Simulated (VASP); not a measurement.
Al2O3, 10 atoms in the cell. The structure is trigonal, space group R-3 (No. 148). Conventional cell: a = 4.798 Å, b = 4.798 Å, c = 13.388 Å, α = 90.00°, β = 90.00°, γ = 120.00°. Around Al (site symmetry 3) lie 6 O at 1.83 to 2.00 Å. Al (site symmetry -3) is surrounded by 6 O at 1.92 Å. Around Al (site symmetry -3) lie 6 O at 1.91 Å. O (site symmetry 1) has 4 Al at 1.83 to 2.00 Å as nearest neighbours. Measurements of this composition are mostly on another form, of space group No. 167.

```yaml
Program: VASP 6.6.1
Task: relaxation of cell and atoms
Functional: revPBE
Dispersion: D3
Potentials_or_basis: VASP PAW PBE potentials, release 64 (Al, O)
Cutoff: 600 eV
k_mesh: 5 × 5 × 5
Occupations: fermi-dirac, width 0.05 eV
Spin: no spin polarisation
Further_INCAR_settings: ALGO = Normal; EDIFF = 1e-07; IBRION = 2; EDIFFG = -0.01; NSW = 40; ISIF = 3
```

Potentials or basis: VASP PAW PBE potentials, release 64 (Al, O).

Command:

```console
$ cat potpaw_PBE.64/Al/POTCAR potpaw_PBE.64/O/POTCAR > POTCAR
$ mpirun -np 1 vasp_std > vasp.out
```

Hardware: 1 thread of AMD EPYC 9R45 96-Core Processor (Zen 5) (shared host).

Q: How long does it take, and how much memory?

A: Run time: 4.1 min on 1 thread of AMD EPYC 9R45 96-Core Processor (Zen 5) (shared host), peak memory 0.28 GiB. Counts: scf iterations 69, k points 23, ion steps 9.
